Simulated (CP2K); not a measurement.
# HgS (Fm-3m) in CP2K: a series of runs, part 2 of 2

CP2K 2026.2. The steps go on from the part before.

**4. Atomic charges, PBE**

File hgs_charges.inp:

```
&GLOBAL
  PROJECT hgs_charges
  RUN_TYPE ENERGY_FORCE
  PRINT_LEVEL LOW
&END GLOBAL
&FORCE_EVAL
  METHOD QS
  STRESS_TENSOR ANALYTICAL
  &DFT
    BASIS_SET_FILE_NAME BASIS_MOLOPT
    POTENTIAL_FILE_NAME POTENTIAL_UZH
    &MGRID
      CUTOFF 450
      REL_CUTOFF 60
      NGRIDS 4
    &END MGRID
    &QS
      METHOD GPW
      EPS_DEFAULT 1.0E-9
    &END QS
    &KPOINTS
      SCHEME MONKHORST-PACK 8 8 8
      GAMMA_CENTERED T
      SYMMETRY T
      SYMMETRY_BACKEND SPGLIB
    &END KPOINTS
    &SCF
      SCF_GUESS ATOMIC
      EPS_SCF 1.0E-6
      MAX_SCF 100
      ADDED_MOS 10
      CHOLESKY OFF
      EPS_EIGVAL 1.0E-7
      &DIAGONALIZATION ON
        ALGORITHM STANDARD
      &END DIAGONALIZATION
      &MIXING ON
        METHOD BROYDEN_MIXING
        ALPHA 0.4
        BETA 1.5
        NBUFFER 8
      &END MIXING
      &SMEAR ON
        METHOD FERMI_DIRAC
        ELECTRONIC_TEMPERATURE 580.23
      &END SMEAR
    &END SCF
    &XC
      &XC_FUNCTIONAL
        &GGA_X_PBE
        &END GGA_X_PBE
        &GGA_C_PBE
        &END GGA_C_PBE
      &END XC_FUNCTIONAL
    &END XC
    &PRINT
      &KPOINTS ON
      &END KPOINTS
      &MULLIKEN ON
      &END MULLIKEN
      &MO ON
        ENERGIES T
        OCCUPATION_NUMBERS T
        &EACH
          QS_SCF 0
        &END EACH
        ADD_LAST NUMERIC
      &END MO
      &LOWDIN ON
      &END LOWDIN
      &HIRSHFELD ON
        SHAPE_FUNCTION GAUSSIAN
      &END HIRSHFELD
      &VORONOI ON
        VORONOI_RADII COVALENT
      &END VORONOI
    &END PRINT
  &END DFT
  &SUBSYS
    &CELL
      ABC 3.9467377124 3.9467377124 3.9467377124
      ALPHA_BETA_GAMMA 60.0000000005 60.0000000000 59.9999999999
      PERIODIC XYZ
    &END CELL
    &COORD
      Hg  0.0000000000 0.0000000000 0.0000000000
      S   3.9467377124 2.2786500806 1.6112489240
    &END COORD
    &KIND Hg
      BASIS_SET DZVP-MOLOPT-SR-GTH-q12
      POTENTIAL GTH-PBE0-q12
    &END KIND
    &KIND S
      BASIS_SET DZVP-MOLOPT-SR-GTH-q6
      POTENTIAL GTH-PBE0-q6
    &END KIND
    &PRINT
      &ATOMIC_COORDINATES ON
      &END ATOMIC_COORDINATES
      &CELL ON
      &END CELL
    &END PRINT
  &END SUBSYS
  &PRINT
    &FORCES ON
    &END FORCES
    &STRESS_TENSOR ON
    &END STRESS_TENSOR
  &END PRINT
&END FORCE_EVAL
```

Potentials or basis: POTENTIAL_UZH Hg GTH-PBE0-q12, S GTH-PBE0-q6; DZVP-MOLOPT-SR-GTH basis.

Run with:

```bash
$ OMP_NUM_THREADS=1 cp2k.psmp -i hgs_charges.inp -o hgs_charges.out
```

hgs_charges.out:

```text

 CP2K| version string:                                       CP2K version 2026.2
 CP2K| Input file name                                           hgs_charges.inp

 GLOBAL| Force Environment number                                              1
 GLOBAL| Basis set file name                                        BASIS_MOLOPT
 GLOBAL| Potential file name                                       POTENTIAL_UZH
 GLOBAL| MM Potential file name                                     MM_POTENTIAL
 GLOBAL| Coordinate file name                                      __STD_INPUT__
 GLOBAL| Method name                                                        CP2K
 GLOBAL| Project name                                                hgs_charges
 GLOBAL| Run type                                                   ENERGY_FORCE
 GLOBAL| FFT library                                                       FFTW3
 GLOBAL| Diagonalization library                                       ScaLAPACK
 GLOBAL| Cholesky decomposition library                                ScaLAPACK
 GLOBAL| DGEMM library                                                      BLAS
 GLOBAL| Direct generalized diagonalization requested                          F
 GLOBAL| Matrix multiplication library                                 ScaLAPACK
 GLOBAL| Global print level                                                  LOW
 GLOBAL| Total number of message passing processes                             1
 GLOBAL| Number of threads for this process                                    1
 GLOBAL| CPU model name                                                  UNKNOWN

 CELL| Volume [angstrom^3]:                                            43.471017
 CELL| Vector a [angstrom]:       3.947     0.000     0.000   |a| =     3.946738
 CELL| Vector b [angstrom]:       1.973     3.418     0.000   |b| =     3.946738
 CELL| Vector c [angstrom]:       1.973     1.139     3.222   |c| =     3.946738
 CELL| Angle (b,c), alpha [degree]:                                    60.000000
 CELL| Angle (a,c), beta  [degree]:                                    60.000000
 CELL| Angle (a,b), gamma [degree]:                                    60.000000
 CELL| Numerically orthorhombic:                                              NO
 CELL| Periodicity                                                           XYZ

 CELL_REF| Volume [angstrom^3]:                                        43.471017
 CELL_REF| Vector a [angstrom     3.947     0.000     0.000   |a| =     3.946738
 CELL_REF| Vector b [angstrom     1.973     3.418     0.000   |b| =     3.946738
 CELL_REF| Vector c [angstrom     1.973     1.139     3.222   |c| =     3.946738
 CELL_REF| Angle (b,c), alpha [degree]:                                60.000000
[... 151 lines left out ...]
 MO|      3              -0.066219              -1.801902               2.000000
 MO|      4              -0.064585              -1.757455               2.000000
 MO|      5              -0.043529              -1.184487               2.000000
 MO|      6              -0.043529              -1.184483               2.000000
[... 339 lines left out ...]
 MO|     18               0.864231              23.516913               0.000000
 MO|     19               0.957432              26.053038               0.000000
 MO| Sum:                                                              17.999996
 MO| E(Fermi):            0.201825 a.u.          5.491936 eV

 [... the levels of further k-points ...]

 !-----------------------------------------------------------------------------!
                     Mulliken Population Analysis

 #  Atom  Element  Kind  Atomic population                           Net charge
       1     Hg       1         11.885709                              0.114291
       2     S        2          6.114291                             -0.114291
 # Total charge                             18.000000                 -0.000000

 !-----------------------------------------------------------------------------!

 !-----------------------------------------------------------------------------!
                           Hirshfeld Charges

  #Atom  Element  Kind  Ref Charge     Population                    Net charge
      1       Hg     1      12.000         13.072                        -1.072
      2       S      2       6.000          4.928                         1.072

  Total Charge                                                           -0.000
 !-----------------------------------------------------------------------------!

 VORONOI| Collecting electron density from MPI ranks and sending to library...
 VORONOI| Voronoi integration finished.

 LOWDIN POPULATION ANALYSIS

 #  Atom  Element  Kind  Atomic population                           Net charge
       1     Hg       1         12.822354                             -0.822354
       2     S        2          5.177646                              0.822354
 # Total charge                             18.000000                 -0.000000

 ENERGY| Total FORCE_EVAL ( QS ) energy [hartree]            -52.099169747140110

 FORCES| Atomic forces [hartree/bohr]
 FORCES|   Atom     x               y               z               |f|
 FORCES|      1 -7.20146644E-14 -1.09717736E-12 -1.91803381E-13   1.11614193E-12
 FORCES|      2  4.64647591E-14  1.08848951E-12  1.63393802E-13   1.10166506E-12
 FORCES| Sum    -2.55499053E-14 -8.68785305E-15 -2.84095781E-14
 FORCES| Total atomic force                                       3.91839327E-14

 STRESS| Analytical stress tensor [bar]
 STRESS|                        x                   y                   z
 STRESS|      x        9.96458461622E+03   2.64003643803E-01   1.97620773061E-01
 STRESS|      y        2.64003643803E-01   9.96408016291E+03   3.27271055420E-01
 STRESS|      z        1.97620773061E-01   3.27271055420E-01   9.96459137195E+03
 STRESS| 1/3 Trace                                             9.96441871703E+03
 STRESS| Determinant                                           9.89363547885E+11

 STRESS| Eigenvectors and eigenvalues of the analytical stress tensor [bar]
 STRESS|                        1                   2                   3
 STRESS| Eigenvalues   9.96388285801E+03   9.96439257997E+03   9.96498071311E+03
 STRESS|      x          -0.241684004323     -0.751296784030      0.614118868266
 STRESS|      y           0.904826632831      0.054139821312      0.422324098611
 STRESS|      z          -0.350539022897      0.657740087006      0.666708610543
```

What came out:

- Free energy: -1417.6905 eV
- Pressure: 1.0 GPa
- Band gap on the k mesh: none (metal or under the smearing width)
- Mulliken charges: Hg +0.11; S -0.11 e
- Hirshfeld charges: Hg -1.07; S +1.07 e
- Voronoi charges: Hg -0.27; S +0.27 e

Caveat: Hirshfeld charges from Gaussian shapes aren't those from atomic densities; Mulliken charges move with the basis; the basis of atomic orbitals isn't converged, which shifts pressures, moduli and gaps. The run has no spin-orbit coupling, so splittings on Hg are missing.

**5. Overview**

| potentials or basis | gap on the mesh (eV) | pressure (GPa) |
| --- | --- | --- |
| GTH_POTENTIALS Hg GTH-PBE-q12, S GTH-BLYP-q6; DZVP-MOLOPT-SR-GTH basis | none | 0.4 |
| POTENTIAL_UZH Hg GTH-SCAN-q12, S GTH-SCAN-q6; DZVP-MOLOPT-SR-GTH basis | none | 0.8 |
| POTENTIAL_UZH Hg GTH-PBE0-q12, S GTH-PBE0-q6; DZVP-MOLOPT-SR-GTH basis | none | 1.0 |

Alike in all rows: task atomic charges; level PBE; no spin polarisation; cell as given; k mesh 8 × 8 × 8; smearing fermi-dirac 0.05 eV.

Caveats: the basis of atomic orbitals isn't converged, which shifts pressures, moduli and gaps; the potentials were made for another functional, which shifts forces and pressure (some runs).

Total energies depend on the potentials used, so only differences within one code and one set of settings carry meaning.
